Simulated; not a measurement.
## MnS: the effect of fixed moment

The system is MnS.

```xyz
4
Lattice="3.9536 0.0000 0.0000 -1.9768 3.4239 0.0000 0.0000 0.0000 6.3425" Properties=species:S:1:pos:R:3 pbc="T T T"
Mn    1.9768    1.1413    3.1639
Mn    0.0000    2.2826    6.3352
S     0.0000    2.2826    3.9714
S     1.9768    1.1413    0.8001
```

The cell is a database's computed one.

Alike in all runs:

| Property | Result |
| --- | --- |
| Program | unnamed code |
| Task | single point |
| Functional | PBEsol |
| Potentials or basis | built-in PAW |
| Cutoff | 420 eV (not typed: the program's choice for these potentials) |
| k mesh | 7 × 7 × 4 |
| Occupations | fermi-dirac, width 0.05 eV |

| fixed moment | spin | starting moments | energy over the lowest run (meV/atom) | pressure (GPa) | largest force (eV/Å) |
| --- | --- | --- | --- | --- | --- |
| 0 | collinear spin, program default start | - | 747.5 | -23.2 | 0.10 |
| 2 | collinear spin, ferromagnetic start | [1.0, 1.0, 0.0, 0.0] μB | 685.0 | -22.0 | 0.12 |
| 4 | collinear spin, ferromagnetic start | [2.0, 2.0, 0.0, 0.0] μB | 534.3 | -19.1 | 0.03 |
| 6 | collinear spin, ferromagnetic start | [3.0, 3.0, 0.0, 0.0] μB | 328.6 | -14.3 | 0.05 |
| 8 | collinear spin, ferromagnetic start | [4.0, 4.0, 0.0, 0.0] μB | 118.2 | -8.0 | 0.11 |
| 10 | collinear spin, ferromagnetic start | [5.0, 5.0, 0.0, 0.0] μB | 0.0 | 0.4 | 0.27 |
| 12 | collinear spin, ferromagnetic start | [6.0, 6.0, 0.0, 0.0] μB | 1534.8 | 10.6 | 0.30 |
| 16 | collinear spin, ferromagnetic start | [8.0, 8.0, 0.0, 0.0] μB | ? | ? | ? |

**Question.** What does the run with fixed moment 16 give?

**Answer.** Energy over the lowest run 5187.1 meV/atom; pressure 30.5 GPa; largest force 0.16 eV/Å.

Worked out: The energy over the lowest run follows no smooth curve through the other rows. A parabola through the other rows of the pressure, of slope 7.3 GPa per unit of fixed moment there, extrapolates to 36.2 GPa, against the run's 30.5. The largest force follows no smooth curve through the other rows.

Caveats: the total moment is fixed, so each spin has its own Fermi level; the PAW data sets come from PBE, with cores solved anew for the run's functional, which leaves a small shift of forces and pressure; the thresholds are loose for stress; the pressure on the cell as given is tens of GPa (some runs).

Run times: 8 timed runs behind this (PBEsol single point; inputs of 4 atoms) took 3.1 to 6.2 s of wall time each (median 4.6 s), on 2 threads of AMD EPYC 7R13 (Zen 3). Launch command: `dft run input.yaml --threads 2 --pin off --max-ram 5632MiB --backend cpu --events-out ev --progress --plain --runs-dir out`. The hosts were shared, so the times are rough. The program was a development build.
